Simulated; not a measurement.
Method: DFT PBE, scalar-relativistic, plane waves, PAW. All cells share a 420 eV cutoff and Γ-centred k meshes spaced at most 0.3 Å⁻¹ (0.19 for metals, 2π included).

Temperature and zero-point effects are left out. Larger cells and other orderings weren't all tried, so the list isn't exhaustive. The k mesh leaves about 4 meV/atom of noise in metals. No run is spin-polarised.

4 distinct structures were compared, and only named types are asked about.

Question: Which is lower for ZrSi2, the ThSi2 or the AlB2 structure, and by how much?

Answer: The ThSi2 structure, by 30 meV/atom. It takes 17.3 Å³/atom against 16.8.

Timing: 8 of the runs behind this (PBE cell relaxation) needed 8.6 s to 7.5 min of wall time each (median 84 s), on 1 to 4 threads of various Arm Neoverse and Intel Xeon processors (where recorded). Some shared hosts; development build.
